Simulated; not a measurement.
Crystal: EuCoGe3.

```
CELL_PARAMETERS angstrom
-2.14432 2.14432 4.92927
2.14432 -2.14432 4.92927
2.14432 2.14432 -4.92927
ATOMIC_POSITIONS crystal
Eu 0.99713 0.99713 0.00000
Ge 0.25062 0.75062 0.50000
Ge 0.75062 0.25062 0.50000
Ge 0.42741 0.42741 0.00000
Co 0.65732 0.65732 0.00000
```

The cell is a database's computed one.

- Program: an electronic-structure code
- Task: relaxation of cell and atoms
- Functional: PBEsol
- Potentials or basis: built-in PAW
- Cutoff: 420 eV (not typed: the program's choice for these potentials)
- k mesh: 9 × 9 × 9
- Occupations: fermi-dirac, width 0.05 eV
- Spin: collinear spin, ferromagnetic start
- Starting moments: [7.0, 0.0, 0.0, 0.0, 2.0] μB

At the start: volume 18.13 Å³/atom.

**Question.** How do energy, volume and symmetry change on relaxing?

**Answer.** It ends after 5 steps and the volume is 17.59 Å³/atom (-3.0 %); space group I4mm (No. 107, to 0.05 Å); moment 6.65 μB per cell.

The path:
| step | energy change (eV) | largest force (eV/Å) | volume (Å³) |
| --- | --- | --- | --- |
| 1 | 0.0000 | 0.0770 | 90.66 |
| 2 | -0.0241 | 0.1618 | 87.80 |
| 3 | -0.0267 | 0.0381 | 87.94 |
| 4 | -0.0270 | 0.0084 | 87.95 |
| 5 | -0.0259 | 0.0084 | 87.95 |

Final structure:
```yaml
crystal:
  lattice:
    - [-2.12159, 2.12159, 4.88492]
    - [2.12159, -2.12159, 4.88492]
    - [2.12159, 2.12159, -4.88492]
  atoms:
    - { symbol: Eu, position: [0.99623, 0.99623, 0.00000] }
    - { symbol: Ge, position: [0.25085, 0.75085, 0.50000] }
    - { symbol: Ge, position: [0.75085, 0.25085, 0.50000] }
    - { symbol: Ge, position: [0.42774, 0.42774, 0.00000] }
    - { symbol: Co, position: [0.65744, 0.65744, 0.00000] }
```

Caveat: the plane-wave basis is chosen anew once the cell has moved, so the energies of steps on either side of that aren't comparable; without U or exact exchange the f levels are misplaced, which can close gaps and shift moments and volumes; the PAW data sets come from PBE, with cores solved anew for the run's functional, which leaves a small shift of forces and pressure.

The PBEsol cell relaxation behind this (5 atoms in its input) took 5.3 min of wall time on 2 threads of Arm Neoverse V2, with a peak memory of 0.77 GiB. Launch command: `dft run input.yaml --threads 2 --pin off --max-ram 5632MiB --backend cpu --events-out ev --progress --plain --runs-dir out`. The host was shared, so the time is rough. The program was a development build.
